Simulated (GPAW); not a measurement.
Input of a GPAW 26.7.0 run:

File run.py:

```python
from ase import Atoms
from ase.eos import EquationOfState
from ase.io import Trajectory
from ase.units import GPa
from gpaw import GPAW, PW

atoms = Atoms(['Zn', 'Zn', 'Mg', 'O', 'O', 'O'],
              cell=[[3.0525990062, 0.0, 0.0],
                    [-1.5262995031, 2.6436282869, 0.0],
                    [0.0, 0.0, 7.452043]],
              scaled_positions=[[0.6666666667, 0.3333333333, 0.331584],
                                [0.3333333333, 0.6666666667, 0.668416],
                                [0.0, 0.0, 0.0],
                                [0.0, 0.0, 0.5],
                                [0.6666666667, 0.3333333333, 0.8393],
                                [0.3333333333, 0.6666666667, 0.1607]],
              pbc=True)

traj = Trajectory('eos.traj', 'w')
volumes, energies = [], []
for x in [0.94, 0.96, 0.98, 1.0, 1.02, 1.04, 1.06]:
    a = atoms.copy()
    a.set_cell(atoms.cell * x**(1 / 3), scale_atoms=True)
    calc = GPAW(mode=PW(800),
                xc='LDA',
                kpts={'size': (7, 7, 3), 'gamma': True},
                occupations={'name': 'fermi-dirac', 'width': 0.05},
                nbands=43,
                convergence={'density': 1e-05, 'energy': 1e-05},
                maxiter=150,
                txt=f'eos-{x:.2f}.txt')
    a.calc = calc
    energies.append(a.get_potential_energy(force_consistent=True))
    volumes.append(a.get_volume())
    p = -a.get_stress()[:3].mean() / GPa
    calc.write(f'eos-{x:.2f}.gpw')
    traj.write(a)
    print(f'{x:.2f} {volumes[-1]:10.4f} A^3 {energies[-1]:14.6f} eV {p:9.3f} GPa', flush=True)

v0, e0, B = EquationOfState(volumes, energies, eos='birchmurnaghan').fit()
print(f'V0 = {v0:.4f} A^3, E0 = {e0:.6f} eV, B0 = {B / GPa:.2f} GPa')
```

Potentials or basis: the program's PAW data sets (release 1.2.1) made for this functional, pw.

Run with:

```bash
$ OMP_NUM_THREADS=1 python run.py
```

(1) Predict the bulk modulus at fixed shape and positions.

(2) Predict the equilibrium volume.

## Answers

(1) 197 GPa (rough).

(2) 9.20 Å³/atom (rough: see the caveat).

Caveat: the minimum lies near or beyond the end of the volumes run; the cell was scaled at fixed shape and fractional positions, which overstates the stiffness of a crystal with free parameters, most of all of layers and chains.

Timing: the LDA equation of state behind this (6 atoms in its input) took 6.7 min of wall time on one thread of Arm Neoverse V1. The host was shared, so the time is rough.
